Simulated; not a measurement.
The system is CuCl2.

```
Cu Cl
1.0
    -2.25486    2.25486    6.85990
     2.25486   -2.25486    6.85990
     2.25486    2.25486   -6.85990
Cu Cl
1 2
Direct
  0.00000 0.00000 0.00000
  0.00000 0.50000 0.50000
  0.50000 0.00000 0.50000
```

Measurements of this composition are mostly on another form, of space group No. 12.

Base run:

| Quantity | Value |
| --- | --- |
| Program | unnamed code |
| Functional | PBE |
| Potentials or basis | built-in PAW |
| Cutoff | 420 eV (not typed: the program's choice for these potentials) |
| k mesh | 8 × 8 × 8 |
| Occupations | fermi-dirac, width 0.05 eV |
| Spin | no spin polarisation |

Its results: band gap on the k mesh none (metal or under the smearing width); pressure 0.3 GPa.

**Question.** The run is repeated on the same cell with these changes: functional from PBE to PBEsol. What comes out?

**Answer.** Band gap on the k mesh none (metal or under the smearing width); pressure -0.9 GPa.

PBEsol binds more tightly than PBE, so the same cell stands under less pressure.

Caveats: an odd number of electrons without spin polarisation forces a metal; a magnetic or distorted state may lie lower; the run has no spin polarisation; semilocal functionals often make such compounds metallic where correlation or magnetic order opens a gap, which also shifts bond lengths; the PAW data sets come from PBE, with cores solved anew for the run's functional, which leaves a small shift of forces and pressure (some runs).

Wall times with 3 atoms in the input: PBE band structure, 11 s; PBEsol band structure, 12 s. They ran on 2 threads of Intel Xeon Platinum 8259CL (Skylake/Cascade Lake). Launch command: `dft run input.yaml --threads 2 --pin off --max-ram 5632MiB --backend cpu --events-out ev --progress --plain --runs-dir out`. Each time covers all that its run computed. The hosts were shared with other jobs. The program was a development build.
